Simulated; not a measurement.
## SnS2 (Berndtite-2T) under changes of volume

One of the cells (22.432 Å³/atom); the others are scaled copies at fixed shape and fractional positions:

```xyz
3
Lattice="3.6390 0.0000 0.0000 -1.8195 3.1515 0.0000 0.0000 0.0000 5.8680" Properties=species:S:1:pos:R:3 pbc="T T T"
Sn    0.0000    0.0000    0.0000
S     1.8195    1.0505    4.4010
S     0.0000    2.1010    1.4670
```

| Quantity | Value |
| --- | --- |
| Program | unnamed code |
| Functional | PBE |
| Potentials or basis | PseudoDojo stringent (PBE files) |
| Cutoff | 1388 eV |
| Density cutoff | 5551 eV |
| k mesh | 8 × 8 × 5 |
| Occupations | fermi-dirac, width 0.05 eV |
| Spin | no spin polarisation |

```tsv
volume (Å³/atom)	energy over the lowest point (meV/atom)	pressure (GPa)	gap on the mesh (eV)	largest force (eV/Å)
21.086	78.23	10.9	1.59	0.939
21.535	51.24	8.5	1.55	0.692
21.983	30.64	6.3	1.50	0.465
22.432	15.79	4.4	1.46	0.257
22.880	6.07	2.6	1.41	0.065
23.329	?	?	?	?
23.778	0.00	-0.3	1.33	0.275
```

**Question.** What does the run at 23.329 Å³/atom give?

**Answer.** Energy over the lowest point 0.97 meV/atom; pressure 1.1 GPa; gap on the mesh 1.37 eV; largest force 0.112 eV/Å.

Worked out: A Birch-Murnaghan fit of order 3 (a polynomial in V^(-2/3)) to the other rows has its minimum at 23.66 Å³/atom with B0 = V·E''(V) = 72 GPa and B' = 4.6 at fixed shape and positions, which overstates the stiffness. It gives 0.96 meV/atom at 23.329 Å³/atom, against the run's 0.97, and -dE/dV = 1.1 GPa, against 1.1. A straight line through the other rows of the gap, of slope -2.19 eV per unit of ln V, gives 1.37 eV, against the run's 1.37.

Energies are extrapolated to zero smearing.

Caveats: odd divisions of the mesh miss points on the zone boundary, where band edges often lie, so the gap on the mesh can be too wide; spin-orbit coupling is left out, which moves the levels of the heavy elements; this functional lacks dispersion, which binds the layers, so the pressure and a relaxed spacing across them are unreliable.

A mesh can miss the band edges.

Timing: 7 timed runs behind this (PBE single point; inputs of 3 atoms) took 6.2 to 10 s of wall time each (median 6.6 s), on 2 threads of Arm Neoverse V1. Launch command: `dft run input.yaml --threads 2 --pin off --max-ram 5120MiB --backend cpu --events-out ev --progress --plain --runs-dir out`. The hosts were shared, and the program was a development build.
